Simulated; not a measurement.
What does this script print? It uses an electronic-structure code through its Python package.

`edit_zrnb.py`:
```python
# -*- coding: utf-8 -*-
"""Editing single keys of the input for ZrNb."""

import warnings

import dft as az

XC = "pbe"
FILLING = "fermi_dirac"
K_LENGTH = 22
MIXING_BETA = 0.1

warnings.simplefilter("ignore", az.DeckWarning)

cell = (
    az.Lattice.of((1.720188, -2.439556, 0.0), (1.720188, 2.439556, 0.0), (0.0, 0.0, 4.869488))
    .atom("Zr", (0.5, 0.5, 0.5))
    .atom("Nb", (0.0, 0.0, 0.0))
)

calculation = (
    cell.calculation()
    .functional(XC)
    .occupations(FILLING)
    .eigensolver("davidson", mixed_precision=False)
    .kpoints(length=K_LENGTH)
    .mixing("anderson", beta=MIXING_BETA)
    .basis(39 * az.Ry, density_ratio=6)
    .band_table()
)
typed = calculation.input()
rows = []
for value in [0.1, 0.3, 0.6]:
    edited = typed.set(az.key.scf.mixing.beta, value)
    data = az.Session.from_dict(edited).plan().execute().report
    rows.append((value, data["free_energy_ev"], data["n_iterations"], len(data["eigenvalues_ev"][0]) if "eigenvalues_ev" in data else 0))
for row in rows:
    print("; ".join(f"{name} = {round(v, 4) if isinstance(v, float) else v}" for name, v in zip(["beta", "F eV", "iterations", "bands listed"], row)))
print(edited.to_yaml())
```

```console
$ python edit_zrnb.py
beta = 0.1; F eV = -8735.9412; iterations = 12; bands listed = 17
beta = 0.3; F eV = -8735.9412; iterations = 8; bands listed = 17
beta = 0.6; F eV = -8735.9412; iterations = 6; bands listed = 17
crystal:
  lattice:
    - [1.720188, -2.439556, 0.0]
    - [1.720188, 2.439556, 0.0]
    - [0.0, 0.0, 4.869488]
  atoms:
    - { symbol: Zr, position: [0.5, 0.5, 0.5] }
    - { symbol: Nb, position: [0.0, 0.0, 0.0] }
basis:
  ecutwfc: 530.622031796766
  ecutrho_ratio: 6
kpoints:
  mp_grid:
    grid: [8, 8, 5]
hamiltonian:
  xc: pbe
scf:
  mixing:
    algorithm: anderson
    beta: 0.6
  occupations:
    method: fermi_dirac
  eigensolver:
    kind: davidson
    mixed_precision: false
output:
  eigenvalues: true
```

Notes:
- The settings weren't tested for convergence.
- The run is spin-unpolarised.
- For a metal this k-point mesh is coarse: on a finer one energies can move by several to tens of meV an atom and pressures by half a GPa or more, differences at one mesh by less.
- The structure comes from a database of computed cells and needn't be a stable or known phase.
- Finished in 23 s on 1 thread of Arm Neoverse N1, on a shared host, peak memory 0.4 GiB.
